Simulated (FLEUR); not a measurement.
InTe:

```
CELL_PARAMETERS angstrom
0.00000 3.08000 3.08000
3.08000 0.00000 3.08000
3.08000 3.08000 0.00000
ATOMIC_POSITIONS crystal
Te 0.50000 0.50000 0.50000
In 0.00000 0.00000 0.00000
```

```yaml
Program: FLEUR MaX-R8.1 (later development tree)
Task: single point
Functional: PBE
Potentials_or_basis: all-electron
Basis: FLAPW
Kmax: 4.1 1/bohr
k_mesh: 8 × 8 × 8
Occupations: fermi-dirac, width 0.05 eV
Spin: no spin polarisation
Gmax: 12.7 1/bohr
Muffin-tin_radii: Te 2.61, In 2.61 bohr
lmax: Te 11, In 11
Local_orbitals_a_species: Te 6, In 5
Max_iterations: 60
Mixing_factor: 0.05
Mixer: Anderson
Mixer_history: 15
Density_convergence: 1e-05 me/bohr^3
```

On this cell: largest force zero by symmetry; band gap on the k mesh none (metal or under the smearing width).

The same run follows on a disturbed copy (atoms moved at random, drawn with an rms of 0.05 Å):

```
CELL_PARAMETERS angstrom
0.00000 3.08000 3.08000
3.08000 0.00000 3.08000
3.08000 3.08000 0.00000
ATOMIC_POSITIONS crystal
Te 0.50239 0.50564 0.49263
In 0.00029 0.98794 0.00505
```

What does the disturbed cell give?

The energy (extrapolated to zero smearing) moves by +2.5 meV/atom; largest force 0.140 eV/Å; band gap on the k mesh none (metal or under the smearing width).

Forces on the atoms (eV/Å):
```
Te  -0.032  0.062 -0.122
In   0.032 -0.062  0.122
```

Of two timed runs behind this (PBE single point; inputs of 2 atoms), the shorter took 72 s of wall time and the longer 31 min, on one thread of Arm Neoverse V2. Launch command: `inpgen -f crystal.txt -profile fastHighL; fleur_MPI`. The hosts were shared with other jobs.
